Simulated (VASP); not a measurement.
Wanted: the native input for a VASP 6.6.1 run.

* Task: single point
* Functional: PBE
* Potentials or basis: VASP PAW PBE potentials, release 64 (Mg, S)
* Cutoff: 520 eV
* k mesh: 6 × 6 × 4
* Occupations: gaussian, width 0.02 eV
* Spin: no spin polarisation
* Dipole correction: no
* Further INCAR settings: ALGO = Normal; EDIFF = 1e-06; NBANDS = 16

The structure of MgS lies in POSCAR:

```
MgS
1.0
    4.0546560504      0.0000000000      0.0000000000
   -2.0273280252      3.5114351433      0.0000000000
    0.0000000000      0.0000000000      6.4907642888
Mg S
2 2
Direct
    0.6666666667      0.3333333333      0.4970164498
    0.3333333333      0.6666666667      0.9970164498
    0.3333333333      0.6666666667      0.3779825502
    0.6666666667      0.3333333333      0.8779825502
```

The cell comes from a database or a generator and needn't be the stable form of this composition.

One way to write it, as run:

INCAR

```
SYSTEM = MgS
ALGO = Normal
EDIFF = 1E-6
ENCUT = 520
GGA = PE
ISIF = 2
ISMEAR = 0
LASPH = .True.
LCHARG = .True.
LELF = .True.
LREAL = .False.
LVHAR = .True.
LWAVE = .False.
NBANDS = 16
NELM = 100
PREC = Accurate
SIGMA = 0.02
```

KPOINTS

```
k-points
0
Gamma
  6 6 4
  0 0 0
```

Potentials or basis: VASP PAW PBE potentials, release 64 (Mg, S).

The run is started by

```console
$ cat potpaw_PBE.64/Mg/POTCAR potpaw_PBE.64/S/POTCAR > POTCAR
$ mpirun -np 1 vasp_std > vasp.out
```

Results of the run:

```
Pressure               : -0.1 GPa
Band gap on the k mesh : 3.37 eV, direct
```

Run time: 23 s on 1 thread of AMD EPYC 7R13 Processor (Zen 3) (shared host), peak memory 0.17 GiB.
